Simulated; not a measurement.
**ZrO2: the effect of functional**

ZrO2:

```
Zr O
1.0
     5.26000    0.00000    0.00000
     0.00000    5.06800    0.00000
     0.00000    0.00000    5.07700
Zr O
4 8
Direct
  0.53000 0.73300 0.25000
  0.47000 0.26700 0.75000
  0.03000 0.26700 0.25000
  0.97000 0.73300 0.75000
  0.72900 0.46300 0.50000
  0.27100 0.53700 0.00000
  0.22900 0.53700 0.50000
  0.77100 0.46300 0.00000
  0.86100 0.93200 0.39400
  0.13900 0.06800 0.89400
  0.36100 0.06800 0.39400
  0.63900 0.93200 0.89400
```

Measurements of this composition are mostly on another form, of space group No. 14.

Alike in all runs:

```yaml
Program: an electronic-structure code
Task: band structure
Potentials_or_basis: built-in PAW
k_mesh: 4 × 4 × 4
Occupations: fermi-dirac, width 0.05 eV
Spin: no spin polarisation
```

```csv
functional,cutoff,gap on the mesh (eV),pressure (GPa),largest force (eV/Å)
revPBE,420 eV (not typed: the program's choice for these potentials),?,?,?
BLYP,420 eV (not typed: the program's choice for these potentials),3.92,12.9,0.26
r2SCAN,500 eV (not typed: the program's choice for these potentials),4.40,2.5,0.23
```

Task: What does the run with functional revPBE give?

Result: gap on the mesh 3.91 eV; pressure 9.5 GPa; largest force 0.25 eV/Å.

Caveats: the PAW data sets come from PBE, with cores solved anew for the run's functional, which leaves a small shift of forces and pressure.

Wall times with 12 atoms in the input: BLYP band structure, 28 s; revPBE band structure, 43 s; r2SCAN band structure, 47 s. They ran on 4 threads of Arm Neoverse V2. Launch command: `dft run input.yaml --threads 4 --pin off --max-ram 11264MiB --backend cpu --events-out ev --progress --plain --runs-dir out`. This isn't a like-for-like benchmark. The hosts were shared with other jobs. The program was a development build.
